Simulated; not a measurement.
# Deforming InRh

```yaml
crystal:
  lattice:
    - [3.20968, 0.00000, 0.00000]
    - [0.00000, 3.20968, 0.00000]
    - [0.00000, 0.00000, 3.20968]
  atoms:
    - { symbol: In, position: [0.00000, 0.00000, 0.00000] }
    - { symbol: Rh, position: [0.50000, 0.50000, 0.50000] }
```

Atom numbers follow the list: In1, Rh2.

The conventional cell has a = 3.210 Å, b = 3.210 Å, c = 3.210 Å, α = 90.00°, β = 90.00°, γ = 90.00°. In (atom 1) is surrounded by 8 Rh at 2.78 Å. Around Rh (atom 2) lie 8 In at 2.78 Å.

Structure from Materials Project entry mp-899 (possibly hypothetical), not relaxed further.

Spin–orbit coupling is left out, though it moves levels of the heavy atoms by tenths of an eV or more.

These are results of DFT, r2SCAN, all-electron LAPW, scalar-relativistic, not measurements.

Sampling and basis: a Γ-centred 11×11×11 k mesh, Fermi–Dirac smearing of 0.03 eV, basis error target 0.25 meV/atom, no spin polarisation.

The unchanged cell is at -0.80 GPa, so energy changes include a term −P ΔV where the volume moves.

In a metal, stresses and small energies carry noise from the k mesh.

x, y and z are the Cartesian axes of the cell as listed; fractional coordinates follow a strain, and an engineering shear is twice the off-diagonal strain component.

Question: With this change (z strained by -2 % at fixed volume), what becomes of the energy and stress?

Answer: Energy change under 1 meV/atom; stress change (xx, yy, zz, yz, xz, xy) -0.39, -0.39, 0.86, 0.00, 0.00, 0.00 GPa, compression positive.

With equal xy, yz and zx engineering shear strains of +4 %: energy change +17 meV/atom; stress change (xx, yy, zz, yz, xz, xy) 0.90, 0.90, 0.90, -2.73, -2.73, -2.73 GPa, compression positive.

Question: With this change (atom 2 (Rh) moved by (0.0000, 0.0000, 0.0300) Å), what becomes of the energy and stress and forces?

Answer: Energy change +1 meV/atom; stress change (xx, yy, zz, yz, xz, xy) 0.08, 0.08, 0.01, 0.00, 0.00, 0.00 GPa, compression positive; change of the force on Rh2 (0.000, 0.000, -0.179) eV/Å.

Question: What force constant does this one finite step give for Rh2 along its displacement (all its periodic images move with it)?

Answer: k = −ΔF·u/|u|² = 5.95 eV/Å², so the force pulls the atom back.

Run times: 4 timed runs behind this (inputs of 2 atoms) needed 35 to 60 s of wall time each, on one thread (processor not recorded). Launch command of the longest: `dft run input.yaml --threads 1 --pin off --max-ram 2048MiB --backend cpu --events-out ev --progress --plain --runs-dir out`. The program was a development build.
